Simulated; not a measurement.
**Calculated gradients around a point defect for BP with Se replacing P**

Defect: Se replacing P, cell charge +1, 54 atoms; a supercell of BP (zinc blende type, F-43m) built from a Materials Project structure (computed, not necessarily an observed phase), with the ions relaxed around the defect (PBE).

Space group F-43m (No. 216); a = 13.5964 Å.

```
site  Wyckoff  site symmetry       x       y       z
  B1       4a           -43m  0.0000  0.0000  0.0000
  B2      48h            ..m  0.1668  0.0003  0.1668
  B5      16e            .3m  0.3376  0.8376  0.1624
  B9      16e            .3m  0.6667  0.6667  0.3333
 B15      24f           2.mm  0.5000  0.6661  0.5000
  Se       4d           -43m  0.2500  0.7500  0.2500
 P29      48h            ..m  0.4177  0.7506  0.4177
 P32      16e            .3m  0.5835  0.5835  0.4165
 P36      16e            .3m  0.9167  0.4167  0.5833
 P42      24g           2.mm  0.7500  0.4164  0.7500
```

One atom of each set is listed; the run and its k-mesh use a cell of 54 atoms with edges of 9.61, 9.61, 9.61 Å.

Method: Kohn–Sham DFT, PBE, plane waves and PAW, scalar-relativistic, 420 eV cutoff, Γ-centred 3×3×3 k-points, Fermi–Dirac smearing 0.01 eV, cell charge +1.

V_zz is the principal component of the electric field gradient with the largest magnitude, η = (V_xx − V_yy)/V_zz and C_Q = eQV_zz/h.

Moments used: Q(11B) = 40.59 mb. A dash for C_Q marks nuclei without such a moment.

Problem. List the sites by distance from the defect with their parameters.

Solution. The run is not spin-polarised.

```json
{"site": "Se", "atoms alike": "1", "distance (Å)": "0.00", "to the next image (Å)": "9.61", "V_zz (10²¹ V/m²)": "0.00", "η": "–", "C_Q (MHz)": "–"}
{"site": "B5", "atoms alike": "4", "distance (Å)": "2.06", "to the next image (Å)": "8.02", "V_zz (10²¹ V/m²)": "1.47", "η": "0.00", "C_Q (MHz)": "1.44"}
{"site": "P29", "atoms alike": "12", "distance (Å)": "3.22", "to the next image (Å)": "6.39", "V_zz (10²¹ V/m²)": "0.87", "η": "0.18", "C_Q (MHz)": "–"}
{"site": "B2", "atoms alike": "12", "distance (Å)": "3.76", "to the next image (Å)": "6.70", "V_zz (10²¹ V/m²)": "-0.075", "η": "0.45", "C_Q (MHz)": "-0.074"}
{"site": "P42", "atoms alike": "6", "distance (Å)": "4.54", "to the next image (Å)": "7.16", "V_zz (10²¹ V/m²)": "-0.18", "η": "0.81", "C_Q (MHz)": "–"}
{"site": "B15", "atoms alike": "6", "distance (Å)": "4.94", "to the next image (Å)": "4.94", "V_zz (10²¹ V/m²)": "-0.070", "η": "0.71", "C_Q (MHz)": "-0.069"}
{"site": "P36", "atoms alike": "4", "distance (Å)": "5.55", "to the next image (Å)": "5.55", "V_zz (10²¹ V/m²)": "-0.20", "η": "0.00", "C_Q (MHz)": "–"}
{"site": "P32", "atoms alike": "4", "distance (Å)": "5.55", "to the next image (Å)": "5.55", "V_zz (10²¹ V/m²)": "-0.24", "η": "0.00", "C_Q (MHz)": "–"}
{"site": "B1", "atoms alike": "1", "distance (Å)": "5.89", "to the next image (Å)": "5.89", "V_zz (10²¹ V/m²)": "0.00", "η": "–", "C_Q (MHz)": "0"}
{"site": "B9", "atoms alike": "4", "distance (Å)": "5.89", "to the next image (Å)": "5.89", "V_zz (10²¹ V/m²)": "0.010", "η": "0.00", "C_Q (MHz)": "0.010"}
```

In the pure host every site is cubic and has no gradient, so all of these come from the defect and its images; values under about 0.05 can also be noise of the relaxation.

The impurity has 4 B at 2.06 Å.

The defect repeats with the cell of 54 atoms, so it feels its images. B15, P36, P32, B1 and B9 lie about as near to a second image as to the first, so V_zz and η there (zeros too) aren't those beside a lone defect. The relaxation keeps the site symmetry -43m of the start, so the impurity can't leave its site; a start off the site could end lower. A uniform background compensates the cell's charge.

The relaxation (4 steps) took 3.5 min of wall time (3.5 min of CPU time) and 1.3 GiB at its peak, on 1 thread of Arm Neoverse V1 (aarch64; 8 cores open to the job, memory cap 3.0 GiB, no GPU), a shared host with a load of 0.8 a core.
